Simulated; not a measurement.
# PrBi (P4/mmm): reference runs, part 2 of 2

### Step 3. Single point, PBE, collinear spin, ferromagnetic start (atoms moved at random, drawn with an rms of 0.05 Å)

The input, input.yaml:

```yaml
crystal:
  lattice:
    - [4.277754, 0.0, 0.0]
    - [0.0, 4.277754, 0.0]
    - [0.0, 0.0, 3.479019]
  atoms:
    - { symbol: Bi, position: [-0.00208, -0.003597, -0.001391] }
    - { symbol: Pr, position: [0.500836, 0.48673, 0.497243], spin: 2.0 }
hamiltonian:
  xc: pbe
  pseudopotentials: { kind: paw }
magnetization:
  spin_polarized: true
kpoints:
  mp_grid: { grid: [6, 6, 8] }
scf:
  occupations: { method: fermi_dirac, width: 0.05 }
output:
  forces: true
  stress: true
  eigenvalues: true
```

Potentials or basis: built-in PAW.

The run is started by

```console
$ dft run input.yaml --threads 2 --pin off --max-ram 5120MiB --backend cpu --events-out ev --progress --plain --runs-dir out
```

The log of the run:

```text
Warning: where this run starts from atoms, the 4f shell of Pr (site 1, from 0) starts with a moment of 2.02 μB, by Hund's first rule and in the place of the 2.00 μB that the deck gives it, the electrons of either spin spread evenly over its orbitals. The first iterations hold it so, then one of them chooses the order of the orbitals in the run's own bands; that SCF has its whole band count from the start. To start from spheres of the given moment, with no order chosen, type scf.initial_density.shell_occupations: []
Warning: RAYON_NUM_THREADS=2 ignored (pool sized by the plan → 2); use --threads N
band count auto-derived: 23 (N_el = 28.0; filled up to band 14; 19 by the electrons, moments and atoms)
Engine: dft, x86_64-unknown-linux-gnu
Pseudopotentials: kind: paw
Pseudopotential: Bi, paw, valence charge 15, recommended cutoff 420 eV (normal), Bi.paw
Pseudopotential: Pr, paw, valence charge 13, recommended cutoff 420 eV (normal), Pr.paw
Functional definition: PBE
  parameter kappa = 0.804
  parameter beta = 0.06672455060314922
  exchange = pbe_x(kappa = kappa, mu = beta*pi^2/3)
  correlation = pbe_c(beta = beta)
Crystal: 2 atoms, lattice volume = 63.663 Å³
Basis set: ecut = 420 eV, 1259 PW (Γ), exchange–correlation on 60×60×48 points (8 copies of the dense FFT grid, shifted against one another)
Bands: 23, of which v1, the nominal top of the filled ones, is band 14 counted from 1 (13 counted from 0)
Symmetry: 1 space group operations
Space group: P1 (ITA 1), of the structure as read, at distance tolerance 4.0e-5 Å
Magnetic group: BNS 1.1 (UNI 1), of the structure as read, at distance tolerance 4.0e-5 Å
k-points: 148 of 288 (time reversal used)
Non-local potential: Bi, projectors of the file, l = 0: 2, l = 1: 2, l = 2: 2, l = 3: 2
Non-local potential: Pr, projectors of the file, l = 0: 3, l = 1: 2, l = 2: 2, l = 3: 3
PAW form: soft (Blöchl's): semilocal exchange-correlation on the pseudo side does not see the compensation charge
PAW one-centre angular grid: Bi, 590 points (default); XC on 64 Gauss nodes
PAW one-centre angular grid: Pr, 590 points (default); XC on 64 Gauss nodes
Initial density: superposition of atomic densities (chi_scale 0.1, normalization cell, long waves kept (reshape's long-wave potential 0.00 eV rms))
Initial wavefunctions: pseudopotential atomic-orbital guess
Functional: x = pbe(κ = 0.804, μ = 0.2195149727645171), c = pbe(β = 0.06672455060314922)
SCF iter   1: F=—  HF=-19339.517273 eV  |F-HF|=—  |Δ(HF+E_count)|=         —  Δρ=4.14e-2 (↑4.14e-2 ↓3.41e-2)  dr2=5.45e0  dr2_m=4.60e-1  M=2.137 μB ∫|m|=2.265 μB  β_m=0.30  ethr=3.10e-3  ⟨swp⟩=5.5  Hψ=26958  notcnv=0  defer=3
preconditioner: auto → Kerker (q_TF=auto, 2.379 Å⁻¹)  [metal: Δε(μ)=0.006 eV  Ē_g=13.204 eV  σ=0.050 eV  W_gap=0.03  n_scr=18 (ndim 8)  ℏωp=23.7 eV  f_vac=0.000  D(μ)=4.88/eV (n_scr^D=48)]
spin=Collinear: Kerker preconditioning applied to the charge; magnetization (m = ρ↑ − ρ↓) channel mixes plain (no charge-response kernel on spin).
SCF iter   2: F=—  HF=-19335.783304 eV  |F-HF|=—  |Δ(HF+E_count)|=    3.73e0  Δρ=2.88e-2 (↑2.88e-2 ↓2.37e-2)  dr2=2.73e0  dr2_m=2.20e-1  M=2.092 μB ∫|m|=2.244 μB  β_m=0.61  ethr=3.10e-3  ⟨swp⟩=2.8  Hψ=14082  notcnv=0  defer=123
SCF iter   3: F=—  HF=-19332.668428 eV  |F-HF|=—  |Δ(HF+E_count)|=    3.11e0  Δρ=8.13e-3 (↑8.13e-3 ↓4.06e-3)  dr2=6.61e-2  dr2_m=1.47e-2  M=2.319 μB ∫|m|=2.431 μB  β_m=0.63  ethr=3.10e-3  ⟨swp⟩=3.3  Hψ=16438  notcnv=0  defer=98
SCF iter   4: F=—  HF=-19332.485874 eV  |F-HF|=—  |Δ(HF+E_count)|=   1.83e-1  Δρ=4.07e-3 (↑4.07e-3 ↓3.63e-3)  dr2=1.34e-2  dr2_m=5.48e-3  M=2.440 μB ∫|m|=2.547 μB  β_m=0.82  ethr=2.36e-4  ⟨swp⟩=2.6  Hψ=15177  notcnv=0  defer=266
SCF iter   5: F=—  HF=-19332.457463 eV  |F-HF|=—  |Δ(HF+E_count)|=   2.84e-2  Δρ=2.11e-3 (↑2.04e-3 ↓2.11e-3)  dr2=3.71e-3  dr2_m=1.79e-3  M=2.599 μB ∫|m|=2.711 μB  β_m=0.91  ethr=4.77e-5  ⟨swp⟩=2.1  Hψ=13453  notcnv=0  defer=272
SCF iter   6: F=—  HF=-19332.455829 eV  |F-HF|=—  |Δ(HF+E_count)|=         —  Δρ=1.79e-2 (↑1.79e-2 ↓5.63e-4)  dr2=3.09e-2  dr2_m=4.73e-2  M=2.691 μB ∫|m|=2.814 μB  β_m=0.91  ethr=1.32e-5  ⟨swp⟩=2.6  Hψ=14465  notcnv=0  defer=274
Mixer restart at iter 6: flushing history
iteration 6: the lowest order of the open f orbitals that was found in this iteration's bands is taken; no other order was found there
SCF iter   7: F=—  HF=-19332.683438 eV  |F-HF|=—  |Δ(HF+E_count)|=         —  Δρ=8.26e-3 (↑8.26e-3 ↓5.65e-4)  dr2=4.18e-2  dr2_m=9.31e-3  M=2.730 μB ∫|m|=2.860 μB  β_m=0.91  ethr=1.32e-5  ⟨swp⟩=2.9  Hψ=14459  notcnv=0  defer=274
Mixer restart at iter 7: flushing history
SCF iter   8: F=—  HF=-19332.679620 eV  |F-HF|=—  |Δ(HF+E_count)|=         —  Δρ=3.67e-3 (↑3.67e-3 ↓6.56e-4)  dr2=7.94e-3  dr2_m=2.11e-3  M=2.710 μB ∫|m|=2.827 μB  β_m=0.91  ethr=1.32e-5  ⟨swp⟩=3.8  Hψ=18790  notcnv=0  defer=302
Mixer restart at iter 8: flushing history
SCF iter   9: F=—  HF=-19332.686219 eV  |F-HF|=—  |Δ(HF+E_count)|=   6.60e-3  Δρ=1.01e-3 (↑1.01e-3 ↓3.92e-4)  dr2=8.06e-4  dr2_m=1.49e-4  M=2.709 μB ∫|m|=2.828 μB  β_m=0.78  ethr=1.32e-5  ⟨swp⟩=3.0  Hψ=15973  notcnv=0  defer=319
SCF iter  10: F=—  HF=-19332.683775 eV  |F-HF|=—  |Δ(HF+E_count)|=   2.44e-3  Δρ=9.84e-4 (↑9.84e-4 ↓1.22e-4)  dr2=6.89e-4  dr2_m=1.33e-4  M=2.702 μB ∫|m|=2.819 μB  β_m=0.89  ethr=2.88e-6  ⟨swp⟩=2.1  Hψ=13615  notcnv=0  defer=323
SCF iter  11: F=—  HF=-19332.685377 eV  |F-HF|=—  |Δ(HF+E_count)|=   1.60e-3  Δρ=4.28e-4 (↑4.28e-4 ↓9.34e-5)  dr2=2.16e-4  dr2_m=2.00e-5  M=2.693 μB ∫|m|=2.809 μB  β_m=0.94  ethr=2.46e-6  ⟨swp⟩=2.0  Hψ=13145  notcnv=0  defer=323
SCF iter  12: F=—  HF=-19332.685449 eV  |F-HF|=—  |Δ(HF+E_count)|=   7.22e-5  Δρ=1.34e-4 (↑1.34e-4 ↓3.15e-5)  dr2=1.55e-5  dr2_m=2.35e-6  M=2.692 μB ∫|m|=2.809 μB  β_m=0.97  ethr=7.71e-7  ⟨swp⟩=2.0  Hψ=12850  notcnv=0  defer=323
SCF iter  13: F=—  HF=-19332.690199 eV  |F-HF|=—  |Δ(HF+E_count)|=   4.75e-3  Δρ=5.81e-5 (↑5.81e-5 ↓2.32e-5)  dr2=2.73e-6  dr2_m=4.32e-7  M=2.690 μB ∫|m|=2.807 μB  β_m=0.99  ethr=5.55e-8  ⟨swp⟩=2.0  Hψ=11247  notcnv=0  defer=323
SCF iter  14: F=—  HF=-19332.690203 eV  |F-HF|=—  |Δ(HF+E_count)|=   4.43e-6  Δρ=4.81e-5 (↑4.81e-5 ↓8.46e-6)  dr2=5.20e-7  dr2_m=3.29e-7  M=2.690 μB ∫|m|=2.806 μB  β_m=0.99  ethr=9.76e-9  ⟨swp⟩=2.3  Hψ=9321  notcnv=0  defer=323
SCF iter  15: F=—  HF=-19332.690219 eV  |F-HF|=—  |Δ(HF+E_count)|=   1.55e-5  Δρ=6.58e-5 (↑6.58e-5 ↓2.73e-5)  dr2=4.78e-6  dr2_m=5.08e-7  M=2.688 μB ∫|m|=2.805 μB  β_m=1.00  ethr=1.86e-9  ⟨swp⟩=3.0  Hψ=13211  notcnv=0  defer=323
SCF iter  16: F=—  HF=-19332.690226 eV  |F-HF|=—  |Δ(HF+E_count)|=   7.53e-6  Δρ=5.27e-5 (↑5.27e-5 ↓2.20e-5)  dr2=3.13e-6  dr2_m=3.49e-7  M=2.688 μB ∫|m|=2.804 μB  β_m=0.83  ethr=1.86e-9  ⟨swp⟩=2.0  Hψ=11232  notcnv=0  defer=323
SCF iter  17: F=—  HF=-19332.690233 eV  |F-HF|=—  |Δ(HF+E_count)|=   7.21e-6  Δρ=2.23e-5 (↑2.23e-5 ↓9.44e-6)  dr2=3.94e-7  dr2_m=8.00e-8  M=2.688 μB ∫|m|=2.804 μB  β_m=1.00  ethr=1.86e-9  ⟨swp⟩=2.2  Hψ=11386  notcnv=0  defer=323
SCF iter  18: F=—  HF=-19332.690236 eV  |F-HF|=—  |Δ(HF+E_count)|=   2.24e-6  Δρ=1.24e-5 (↑1.24e-5 ↓2.97e-6)  dr2=6.29e-8  dr2_m=2.29e-8  M=2.688 μB ∫|m|=2.804 μB  β_m=1.00  ethr=1.41e-9  ⟨swp⟩=2.2  Hψ=11312  notcnv=0  defer=323
SCF iter  19: F=—  HF=-19332.690236 eV  |F-HF|=—  |Δ(HF+E_count)|=   4.01e-7  Δρ=9.63e-6 (↑9.63e-6 ↓2.31e-6)  dr2=3.26e-8  dr2_m=1.29e-8  M=2.688 μB ∫|m|=2.804 μB  β_m=1.00  ethr=2.25e-10  ⟨swp⟩=2.0  Hψ=11141  notcnv=0  defer=323
SCF iter  20: F=-19332.690236 eV  HF=-19332.690236 eV  |F-HF|=1.54e-8  |Δ(HF+E_count)|=   2.38e-7  Δρ=6.72e-6 (↑6.72e-6 ↓1.89e-6)  dr2=2.40e-8  dr2_m=6.51e-9  M=2.688 μB ∫|m|=2.804 μB  ethr=1.16e-10  ⟨swp⟩=5.6  Hψ=27874  notcnv=0
SCF 1 converged in 20 iterations: F = -19332.690236 eV  dr2 = 2.40e-8
SCF converged after 20 iterations
Magnetization: 2.6878 μB (15.3439 up, 12.6561 down)
Absolute magnetization: 2.8057 μB (∫|ρ↑−ρ↓|, with the PAW one-centre terms)
Spin contamination: 0.0391 ħ² per cell (⟨S²⟩ above its minimum at these occupations)
Per-site moments (μB) at R_I (Å): [(-0.05157716259397779, 1.424796226485862), (2.515450510078388, 1.424796226485862)]
Free energy (F): -19332.690236 eV
Harris-Foulkes:  -19332.690236 eV  (|F-HF|=1.54e-8)
Internal energy: -19332.649588 eV  (E = F + TS)
E sigma→0 (E₀):  -19332.669912 eV
Entropy (-TS):   -0.040648 eV (-20.324 meV/atom)
Fermi energy:    12.442507 eV
--- Per-component energies (eV) ---
  E_band       = -87.414318
  E_kinetic    = 641.701247
  E_local      = -2012.323870  (includes V_loc(G=0)·N_el)
  E_nonlocal   = 631.004992
  E_hartree    = 665.975108
  E_xc         = -371.700057
  E_vxc        = -385.838570  (∫ρ·V_xc dr)
  E_paw        = -16312.828567  (= ΣΔE_a)
  E_vpaw       = -293.907831  (= ΣTr[D̂ρ^β])
  E_aug_tail   = -0.000446  (compensation charges beyond the density's cutoff)
  E_ewald      = -2574.477997
  E_smearing   = -0.040648  (= −TS)
  E_closure    = 0.000000  (closes the sum)
  Σ components = -19332.690236   (vs F -19332.690236, Δ=0.00e0)
--- Forces (eV/Å), atoms counted from 1 ---
  atom   1  Bi     0.03771475    -0.11452333    -0.00468483
  atom   2  Pr    -0.03771640     0.11453302     0.00468665
  max |Σ_I F_I| component: 9.69e-6 eV/Å
--- Stress (GPa, compression-positive) ---
       -0.219433      -0.023790      -0.003212
       -0.023171      -0.743677       0.099640
       -0.002791       0.099213      -0.121053
  P = ⅓ Tr σ = -0.3614 GPa (-3.614 kbar)
--- Band table (eV; the first three rows and the last of 296) ---
  k-point 0 ↑: bands = ["-23.7765", "-10.0797", "-9.9578", "-9.9558", "-9.9041", "-9.8955", "-5.8021", "-5.7842", "-5.3386", "0.8089", "11.2281", "11.4258", "11.6018", "11.6549", "12.2884", "12.4757", "12.8432", "12.8972", "12.9969", "13.1853", "13.5603", "14.5555", "14.7926"]
  k-point 1 ↑: bands = ["-23.7617", "-10.0566", "-9.9667", "-9.9647", "-9.9031", "-9.8945", "-5.7799", "-5.7625", "-5.5213", "1.0025", "11.4414", "11.5550", "11.6158", "11.7114", "12.1176", "12.4631", "12.7399", "12.8489", "13.0101", "13.1069", "13.4815", "13.5541", "14.8636"]
  k-point 2 ↑: bands = ["-23.7257", "-10.0012", "-9.9881", "-9.9861", "-9.9009", "-9.8920", "-5.9355", "-5.7259", "-5.7058", "1.5232", "10.2298", "11.4138", "11.4946", "11.9832", "12.1541", "12.4141", "12.5664", "12.9192", "13.0584", "13.0676", "13.3220", "14.1737", "15.0419"]
  k-point 147 ↓: bands = ["-22.5310", "-10.0359", "-10.0330", "-9.9391", "-9.9136", "-9.8768", "-5.3108", "-4.8906", "-4.8743", "2.9053", "8.4910", "9.1545", "9.1609", "13.9875", "14.0005", "14.0714", "14.1423", "14.4060", "14.5447", "14.5942", "16.5585", "16.6503", "17.4009"]
```

Wall time 1.9 min (2 threads of Intel Xeon at 2.50GHz (Skylake/Cascade Lake), shared host); peak memory 0.66 GiB.

Results:

```
Free energy            : -19332.6902 eV
Pressure               : -0.4 GPa
Band gap on the k mesh : none (metal or under the smearing width)
Net moment             : 2.69 μB per cell
Absolute moment        : 2.81 μB per cell
Site moments           : Bi -0.05; Pr +2.52 μB
```

Levels at points of the mesh, in eV from the Fermi level:
Spin up:
| k point | band 13 | band 14 | band 15 | band 16 | band 17 | band 18 |
| --- | --- | --- | --- | --- | --- | --- |
| (0.00, 0.00, 0.00) | -0.84 | -0.79 | -0.15 | 0.03 | 0.40 | 0.45 |
| (0.00, 0.00, -0.50) | -1.28 | -0.25 | -0.12 | -0.11 | 0.32 | 0.35 |
| (0.00, -0.50, 0.00) | -0.79 | -0.23 | -0.12 | -0.07 | 0.41 | 0.54 |
| (0.00, -0.50, -0.50) | -0.55 | -0.20 | -0.18 | -0.12 | 0.60 | 0.64 |
| (-0.50, 0.00, 0.00) | -0.80 | -0.13 | -0.09 | -0.03 | 0.46 | 0.53 |
| (-0.50, 0.00, -0.50) | -0.55 | -0.23 | -0.21 | -0.04 | 0.50 | 0.61 |
| (-0.50, -0.50, 0.00) | -1.26 | -0.20 | -0.17 | -0.03 | 0.48 | 0.53 |
| (-0.50, -0.50, -0.50) | -3.42 | -0.22 | -0.15 | -0.03 | 0.57 | 0.64 |
Spin down:
| k point | band 9 | band 10 | band 11 | band 12 | band 13 | band 14 | band 15 | band 16 | band 17 | band 18 |
| --- | --- | --- | --- | --- | --- | --- | --- | --- | --- | --- |
| (0.00, 0.00, 0.00) | -16.81 | -11.64 | -0.64 | -0.60 | -0.36 | 0.06 | 1.40 | 1.43 | 1.57 | 1.84 |
| (0.00, 0.00, -0.50) | -17.18 | -9.92 | -4.54 | -1.07 | -1.07 | 0.90 | 1.21 | 1.53 | 1.61 | 1.67 |
| (0.00, -0.50, 0.00) | -16.78 | -10.81 | -4.35 | -1.75 | 0.43 | 1.29 | 1.45 | 1.52 | 1.61 | 1.66 |
| (0.00, -0.50, -0.50) | -17.19 | -10.01 | -3.21 | -1.75 | 0.24 | 0.33 | 1.22 | 1.42 | 1.55 | 1.68 |
| (-0.50, 0.00, 0.00) | -16.78 | -10.81 | -4.32 | -1.75 | 0.46 | 1.28 | 1.45 | 1.48 | 1.52 | 1.60 |
| (-0.50, 0.00, -0.50) | -17.17 | -10.02 | -3.21 | -1.74 | 0.31 | 0.34 | 1.20 | 1.43 | 1.54 | 1.57 |
| (-0.50, -0.50, 0.00) | -16.78 | -11.04 | -2.56 | -2.53 | 0.03 | 1.38 | 1.47 | 1.57 | 1.64 | 1.67 |
| (-0.50, -0.50, -0.50) | -17.32 | -9.54 | -3.95 | -3.29 | -3.28 | 1.54 | 1.56 | 1.63 | 1.70 | 1.96 |

Caveat: the magnetic or orbital state may not be the lowest; spin-orbit coupling is left out, which moves the levels of the heavy elements; without U or exact exchange the f levels are misplaced, which can close gaps and shift moments and volumes.
